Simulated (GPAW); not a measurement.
# TaN (Fm-3m) in GPAW: equation of state with r2SCAN

Aim: the equation of state of TaN with r2SCAN.

All numbers are computed with GPAW 26.7.0; they aren't measurements. Logs are shortened: lines on timing, memory, paths and dates and some standing lists are left out, and cuts for length are marked. The log counts tension as positive stress, the text compression.

## (1) The crystal as given

The structure is cubic, space group Fm-3m (No. 225). Conventional cell: a = 4.423 Å, b = 4.423 Å, c = 4.423 Å, α = 90.00°, β = 90.00°, γ = 90.00°. Around Ta (site symmetry m-3m) lie 6 N at 2.21 Å. N (site symmetry m-3m) has 6 Ta at 2.21 Å as nearest neighbours.

The cell comes from a database or a generator and needn't be the stable form of this composition.

## (2) Equation of state, r2SCAN

The input, run.py:

```python
from ase import Atoms
from ase.eos import EquationOfState
from ase.io import Trajectory
from ase.units import GPa
from gpaw import GPAW, PW

atoms = Atoms(['Ta', 'N'],
              cell=[[0.0, 2.211323, 2.211323],
                    [2.211323, 0.0, 2.211323],
                    [2.211323, 2.211323, 0.0]],
              scaled_positions=[[0.5, 0.5, 0.5],
                                [0.0, 0.0, 0.0]],
              pbc=True)

traj = Trajectory('eos.traj', 'w')
volumes, energies = [], []
for x in [0.94, 0.96, 0.98, 1.0, 1.02, 1.04, 1.06]:
    a = atoms.copy()
    a.set_cell(atoms.cell * x**(1 / 3), scale_atoms=True)
    calc = GPAW(mode=PW(800),
                xc='MGGA_X_R2SCAN+MGGA_C_R2SCAN',
                kpts={'size': (10, 10, 10), 'gamma': True},
                occupations={'name': 'fermi-dirac', 'width': 0.05},
                nbands=19,
                convergence={'density': 1e-05, 'energy': 1e-05},
                maxiter=150,
                txt=f'eos-{x:.2f}.txt')
    a.calc = calc
    energies.append(a.get_potential_energy(force_consistent=True))
    volumes.append(a.get_volume())
    p = -a.get_stress()[:3].mean() / GPa
    calc.write(f'eos-{x:.2f}.gpw')
    traj.write(a)
    print(f'{x:.2f} {volumes[-1]:10.4f} A^3 {energies[-1]:14.6f} eV {p:9.3f} GPa', flush=True)

v0, e0, B = EquationOfState(volumes, energies, eos='birchmurnaghan').fit()
print(f'V0 = {v0:.4f} A^3, E0 = {e0:.6f} eV, B0 = {B / GPa:.2f} GPa')
```

Potentials or basis: GPAW PAW data sets (gpaw-data 1.2.1), pw.

Run with:

```console
OMP_NUM_THREADS=1 python run.py
```

The log of the run:

```text
__  _  _
 | _ |_)|_||  |
 |__||  | ||/\| - 26.7.0

Input parameters:
  mode=PW(ecut=800.0),
  convergence={'density': 1e-05, 'energy': 1e-05},
  kpts=MonkhorstPack(size=(10, 10, 10), gamma=True),
  maxiter=150,
  nbands=19,
  occupations=Occupations(name='fermi-dirac', width=0.05),
  xc=XC(name='MGGA_X_R2SCAN+MGGA_C_R2SCAN')

Diagonalizing LCAO Hamiltonian
Converting LCAO to pw mode

              Ta

       N

Atoms  # Å, Bohr magnetons
|   | symbol |        x |        y |        z |    initial magnetic moments |
|---|--------|----------|----------|----------|-----------------------------|
| 0 |     Ta | 2.166181 | 2.166181 | 2.166181 | ( 0.0000,  0.0000,  0.0000) |
| 1 |      N | 0.000000 | 0.000000 | 0.000000 | ( 0.0000,  0.0000,  0.0000) |

Unit cell  # Å
| periodic |        x |        y |        z |  lengths |    angles |
|----------|----------|----------|----------|----------|-----------|
|      yes | 0.000000 | 2.166181 | 2.166181 | 3.063443 | 60.000000 |
|      yes | 2.166181 | 0.000000 | 2.166181 | 3.063443 | 60.000000 |
|      yes | 2.166181 | 2.166181 | 0.000000 | 3.063443 | 60.000000 |

Number of symmetries: 48
Symmetry operations  # r_c * U_cc + t_c -> r_c
|    | kind |            matrix            |
|----|------|------------------------------|
|  0 |  σ   |  1, 0, 0,  1, 0,-1,  1,-1, 0 |
|  1 |  C2  |  1, 0, 0,  1,-1, 0,  1, 0,-1 |
|  2 |  E   |  1, 0, 0,  0, 1, 0,  0, 0, 1 |
|  3 |  σ   |  1, 0, 0,  0, 0, 1,  0, 1, 0 |
|  4 |  C4  |  1, 0,-1,  1, 0, 0,  1,-1, 0 |
|  5 |  S6  |  1, 0,-1,  1,-1, 0,  1, 0, 0 |
|  6 |  σ   |  1, 0,-1,  0, 1,-1,  0, 0,-1 |
|  7 |  C3  |  1, 0,-1,  0, 0,-1,  0, 1,-1 |
|  8 |  S6  |  1,-1, 0,  1, 0, 0,  1, 0,-1 |
|  9 |  C4  |  1,-1, 0,  1, 0,-1,  1, 0, 0 |
| 10 |  C3  |  1,-1, 0,  0,-1, 1,  0,-1, 0 |
| 11 |  σ   |  1,-1, 0,  0,-1, 0,  0,-1, 1 |
| 12 |  σ   |  0, 1, 0,  1, 0, 0,  0, 0, 1 |
| 13 |  C4  |  0, 1, 0,  0, 1,-1, -1, 1, 0 |
| 14 |  C3  |  0, 1, 0,  0, 0, 1,  1, 0, 0 |
| 15 |  S6  |  0, 1, 0, -1, 1, 0,  0, 1,-1 |
| 16 |  C2  |  0, 1,-1,  1, 0,-1,  0, 0,-1 |
| 17 |  σ   |  0, 1,-1,  0, 1, 0, -1, 1, 0 |
| 18 |  S4  |  0, 1,-1,  0, 0,-1,  1, 0,-1 |
| 19 |  C4  |  0, 1,-1, -1, 1, 0,  0, 1, 0 |
| 20 |  C3  |  0, 0, 1,  1, 0, 0,  0, 1, 0 |
| 21 |  σ   |  0, 0, 1,  0, 1, 0,  1, 0, 0 |
| 22 |  S6  |  0, 0, 1,  0,-1, 1, -1, 0, 1 |
| 23 |  C4  |  0, 0, 1, -1, 0, 1,  0,-1, 1 |
| 24 |  S4  |  0, 0,-1,  1, 0,-1,  0, 1,-1 |
| 25 |  C3  |  0, 0,-1,  0, 1,-1,  1, 0,-1 |
| 26 |  C2  |  0, 0,-1,  0,-1, 0, -1, 0, 0 |
| 27 |  S6  |  0, 0,-1, -1, 0, 0,  0,-1, 0 |
| 28 |  S4  |  0,-1, 1,  1,-1, 0,  0,-1, 0 |
| 29 |  C4  |  0,-1, 1,  0, 0, 1, -1, 0, 1 |
| 30 |  C2  |  0,-1, 1,  0,-1, 0,  1,-1, 0 |
| 31 |  σ   |  0,-1, 1, -1, 0, 1,  0, 0, 1 |
| 32 |  C3  |  0,-1, 0,  1,-1, 0,  0,-1, 1 |
| 33 |  S6  |  0,-1, 0,  0, 0,-1, -1, 0, 0 |
| 34 |  S4  |  0,-1, 0,  0,-1, 1,  1,-1, 0 |
| 35 |  C2  |  0,-1, 0, -1, 0, 0,  0, 0,-1 |
| 36 |  C2  | -1, 1, 0,  0, 1, 0,  0, 1,-1 |
| 37 |  S6  | -1, 1, 0,  0, 1,-1,  0, 1, 0 |
| 38 |  S4  | -1, 1, 0, -1, 0, 1, -1, 0, 0 |
| 39 |  C3  | -1, 1, 0, -1, 0, 0, -1, 0, 1 |
| 40 |  S6  | -1, 0, 1,  0, 0, 1,  0,-1, 1 |
| 41 |  C2  | -1, 0, 1,  0,-1, 1,  0, 0, 1 |
| 42 |  C3  | -1, 0, 1, -1, 1, 0, -1, 0, 0 |
| 43 |  S4  | -1, 0, 1, -1, 0, 0, -1, 1, 0 |
| 44 |  C2  | -1, 0, 0,  0, 0,-1,  0,-1, 0 |
| 45 |  i   | -1, 0, 0,  0,-1, 0,  0, 0,-1 |
| 46 |  σ   | -1, 0, 0, -1, 1, 0, -1, 0, 1 |
| 47 |  C2  | -1, 0, 0, -1, 0, 1, -1, 1, 0 |

BZ-sampling:
  Number of BZ points: 1000
  Number of IBZ points: 47

  Monkhorst-Pack size: [10, 10, 10]
  Monkhorst-Pack shift: [0.05, 0.05, 0.05]

K-points  # in reciprocal-cell coordinates
|     |                                coordinates |     weight |
|-----|--------------------------------------------|------------|
|   0 | (  0.00000000,   0.00000000,   0.00000000) | 0.00100000 |
|   1 | (  0.10000000,   0.10000000,   0.00000000) | 0.00600000 |
|   2 | (  0.10000000,   0.10000000,   0.10000000) | 0.00800000 |
|   3 | (  0.20000000,   0.10000000,   0.10000000) | 0.01200000 |
|   4 | (  0.20000000,   0.20000000,   0.00000000) | 0.00600000 |
|   5 | (  0.20000000,   0.20000000,   0.10000000) | 0.02400000 |
|   6 | (  0.20000000,   0.20000000,   0.20000000) | 0.00800000 |
|   7 | (  0.30000000,   0.20000000,   0.10000000) | 0.02400000 |
|   8 | (  0.30000000,   0.20000000,   0.20000000) | 0.02400000 |
|   9 | (  0.30000000,   0.30000000,   0.00000000) | 0.00600000 |
| ... |                                            |            |
|  46 | (  0.50000000,   0.50000000,   0.50000000) | 0.00400000 |

Plane wave coefficients: 1056
Cutoff: 800.0 eV

Spin-components: 1 (collinear spins)
Bands:           19
Projectors:      11
Spin-degeneracy: 2
Datatype:        complex128

Parallelization:
  kpt:    1
  domain: 1
  band:   1

Density:
  Valence electrons: 18.0
  Components: 1
  Grid points: [20 20 20]
  Charge: 0.0  # |e|

Potential:
  Grid points: [20 20 20]

species:
  Ta:
    name:    Tantalum
    Z:       73.0
    valence: 13
    core:    60
    charge:  0.0  # [|e|]
    compensation charges:
      type: gauss
      rc: 0.42  # [Å]
      lmax: 2
    cutoffs:
      filter: 2.36  # [Å]
      core: 3.45  # [Å]
    projectors
    | kind |    occ | energy [eV] | rcut [Å] |
    |------|--------|-------------|----------|
    |   5s |  2.000 |     -72.790 |    1.365 |
    |   6s |  2.000 |      -5.429 |    1.365 |
    |   5p |  6.000 |     -39.427 |    1.349 |
    |   6p |  0.000 |      -1.396 |    1.349 |
    |   5d |  3.000 |      -3.603 |    1.307 |
    |    d |        |      23.609 |    1.307 |

    Using partial waves for Ta as LCAO basis

  N:
    name:    Nitrogen
    Z:       7.0
    valence: 5
    core:    2
    charge:  0.0  # [|e|]
    compensation charges:
      type: gauss
      rc: 0.18  # [Å]
      lmax: 2
    cutoffs:
      filter: 1.11  # [Å]
      core: 0.96  # [Å]
    projectors
    | kind |    occ | energy [eV] | rcut [Å] |
    |------|--------|-------------|----------|
    |   2s |  2.000 |     -18.583 |    0.603 |
    |   2p |  3.000 |      -7.089 |    0.529 |
    |    s |        |       8.629 |    0.603 |
    |    p |        |      20.123 |    0.529 |
    |    d |        |       0.000 |    0.577 |

    Using partial waves for N as LCAO basis

Reference energy: -425654.162905  # eV

eigensolver:
  PPCG
  Converge bands: occupied
  niter=2

density mixing:
  MSR1-Mixer
  Pratt-step length: 0.05
  Maximum mixing coefficient: 0.75
  Old densities: 10
  SVD Regularization: 0.005
  Good broyden scale: 1.0
  Trust region scale: 1.0
  Backstep threshold: 4.0
  History deletion threshold: 6.0
  Fourier metric: weight=20.0, sigma=0.015

occupation numbers:
  Fermi-Dirac:
    width: 0.0500  # eV

poisson solver:
  ecut: 6400.0  # eV

xc functional:
  name: MGGA_X_R2SCAN+MGGA_C_R2SCAN with 2 nearest neighbor stencil

convergence criteria:
[... 6 lines left out ...]
|iter     | |      energy | eigst |  dens |
|---------|-|-------------|-------|-------|
|iter:   1| |  -39.721588 | +0.31 |       |
|iter:   2| |  -35.188958 | -1.57 | -0.96 |
|iter:   3| |  -34.154510 | -1.38 | -1.02 |
|iter:   4| |  -34.221261 | -2.58 | -1.68 |
|iter:   5| |  -34.240148 | -3.01 | -1.90 |
|iter:   6| |  -34.240702 | -4.36 | -2.58 |
|iter:   7| |  -34.240728 | -5.88 | -3.36 |
|iter:   8| |  -34.240730c| -6.58 | -3.90 |
|iter:   9| |  -34.240729c| -8.18c| -4.60 |
|iter:  10| |  -34.240729c| -7.81c| -5.28c|

Converged in 10 steps
Energy contributions relative to reference atoms: (reference = -425654.162905)

Energy contributions:
  Kinetic:          34.684158
  Coulomb:         -32.695944
  Zero:             -0.106491
  External:          0.000000
  Xc:              -36.119800
  Entropy:          -0.005303
  Spinorbit:         0.000000
  ----------------------------
  Free energy:     -34.243380
  Extrapolated:    -34.240729

dipole moment: (-10.749340, -10.749340, -10.749340)  # |e|*Ang

Fermi level: 16.428
Eigenvalues  # (at kpt = [0.000, 0.000, 0.000])
| band index |      eig [eV] | occ [0-2] |
|------------|---------------|-----------|
|          0 |       -54.966 |     2.000 |
|        ... |               |           |
|          3 |       -20.701 |     2.000 |
|          4 |        -3.912 |     2.000 |
|          5 |        12.119 |     2.000 |
|          6 |        12.120 |     2.000 |
|          7 |        12.120 |     2.000 |
|          8 |        14.127 |     2.000 |
[... 8 lines left out ...]
|         17 |        41.896 |     0.000 |
|         18 |        45.245 |     0.000 |

No gap
No difference between direct/indirect transitions

Stress tensor  # eV/Ang^3
|         x |         y |         z |
|-----------|-----------|-----------|
| -0.106496 |  0.000000 |  0.000000 |
|  0.000000 | -0.106496 |  0.000000 |
|  0.000000 |  0.000000 | -0.106496 |

# Writing to eos-0.94.gpw (mode='')
```

stdout:

```text
0.94    20.3289 A^3     -34.243380 eV    17.063 GPa
0.96    20.7615 A^3     -34.279884 eV     8.678 GPa
0.98    21.1940 A^3     -34.294630 eV     1.156 GPa
1.00    21.6265 A^3     -34.290125 eV    -5.601 GPa
1.02    22.0590 A^3     -34.268427 eV   -11.663 GPa
1.04    22.4916 A^3     -34.230916 eV   -17.115 GPa
1.06    22.9241 A^3     -34.179513 eV   -22.005 GPa
V0 = 21.3038 A^3, E0 = -34.295281 eV, B0 = 342.89 GPa
```

eos-0.98.txt:

```text
SCF iterations
|iter     | |      energy | eigst |  dens |
|---------|-|-------------|-------|-------|
|iter:   1| |  -39.773935 | +0.28 |       |
|iter:   2| |  -35.213347 | -1.58 | -0.95 |
|iter:   3| |  -34.206158 | -1.38 | -1.02 |
|iter:   4| |  -34.272459 | -2.56 | -1.66 |
|iter:   5| |  -34.291073 | -2.96 | -1.87 |
[... 33 lines left out ...]
|          7 |        11.516 |     2.000 |
|          8 |        13.515 |     2.000 |
[... 8 lines left out ...]
|         17 |        40.318 |     0.000 |
|         18 |        43.578 |     0.000 |

No gap
No difference between direct/indirect transitions

Stress tensor  # eV/Ang^3
|         x |         y |         z |
|-----------|-----------|-----------|
| -0.007215 |  0.000000 |  0.000000 |
|  0.000000 | -0.007215 | -0.000000 |
|  0.000000 | -0.000000 | -0.007215 |

# Writing to eos-0.98.gpw (mode='')
```

Wall time 5.6 min (1 thread of Intel Xeon Platinum 8488C (Sapphire Rapids), shared host); peak memory 0.87 GiB.

Results:

```
Equilibrium volume : 10.65 Å³/atom (rough: see the caveat)
Bulk modulus       : 343 GPa (rough)
```

Energy against volume, from the lowest point:
| volume (Å³/atom) | energy (meV/atom) |
| --- | --- |
| 10.164 | 25.63 |
| 10.381 | 7.37 |
| 10.597 | 0.00 |
| 10.813 | 2.25 |
| 11.030 | 13.10 |
| 11.246 | 31.86 |
| 11.462 | 57.56 |

Caveat: the PAW data sets were made with another functional, which shifts forces and pressure a little. Spin-orbit coupling is left out, which matters for the levels of Ta.
